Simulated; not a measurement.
## Moment against volume in CoH (Fm-3m)

```yaml
crystal:
  lattice:
    - [0.00000, 1.84296, 1.84296]
    - [1.84296, 0.00000, 1.84296]
    - [1.84296, 1.84296, 0.00000]
  atoms:
    - { symbol: Co, position: [0.00000, 0.00000, 0.00000] }
    - { symbol: H, position: [0.50000, 0.50000, 0.50000] }
```

The reference geometry is a structure from the Materials Project; nothing is relaxed.

Settings: PBE, 15×15×15 k mesh, Fermi–Dirac smearing of 0.05 eV. PAW means the program on its default frozen-core files; LAPW is all-electron LAPW. Site moments are integrated in spheres about the atoms, whose radii differ between the methods. Start moments of the first PAW run (μB): Co1 2.

The cell shown is scaled evenly to other volumes, and every spin-polarised run starts from the same moments.

**Question.** Over V/V₀ from 0.72 to 1.18, do the moments collapse, and if so where?

**Answer.** The moments survive down to the smallest volume, V/V₀ = 0.72 at 155 GPa, where the largest is 0.76 μB.
```
V/V₀  Å³/atom  M PAW (μB/cell)  M LAPW (μB/cell)  largest site moment, PAW (μB)  P PAW (GPa)  P LAPW (GPa)  F − F(unpolarised), PAW (meV/atom)
0.72     4.51             0.80                 –                           0.76        154.7             –                                 -25
 0.8     5.01             0.92              0.92                           0.88         84.5          84.3                                 -36
0.85     5.32             1.01              1.01                           0.98         55.0          54.9                                 -45
 0.9     5.63             1.07                 –                           1.05         32.6             –                                 -53
0.95     5.95             1.12              1.12                           1.11         15.6          15.5                                 -62
   1     6.26             1.18              1.18                           1.17          2.9           2.8                                 -71
1.05     6.57             1.25                 –                           1.25         -6.7             –                                 -80
 1.1     6.89             1.30              1.30                           1.30        -14.1         -14.2                                 -89
1.18     7.39             1.35              1.35                           1.37        -22.6         -22.7                                -103
```

**Question.** Fit a third-order Birch–Murnaghan equation to the PAW pressures of the magnetic runs between 0.85 and 1.11 V₀. What are the zero-pressure volume and bulk modulus, and what do the unpolarised runs give?

**Answer.** V = 6.35 Å³/atom (1.014 V₀), B = 208 GPa, B′ = 4.6, with a worst miss of 0.08 GPa. The unpolarised pressures, 50.6, 28.1, 11.2, -1.7, -11.4, -18.8 GPa at V/V₀ = 0.85, 0.9, 0.95, 1, 1.05, 1.1, give 6.21 Å³/atom and 230 GPa, so the moments change the volume by +2.1 %. Cell shape and inner coordinates are held, so these aren't the relaxed crystal's values unless symmetry fixes them.

Under strong compression frozen cores are worth checking against an all-electron run. The runs typed with the search for lower states off end where their start leads. The magnetic state is the one that this cell and start allow. It needn't be the compound's measured order, which may need a larger cell or be absent.

Run times: 24 timed runs behind this (inputs of 2 atoms) needed 0.98 to 22 s of wall time each (median 3.8 s), on one thread of AMD EPYC 7B13 (Zen 3). Launch command: `dft run input.yaml --threads 1 --pin off --max-ram 3072MiB --backend cpu --events-out ev --progress --plain --runs-dir out`. The hosts were shared, so the times are rough. The program was a development build.
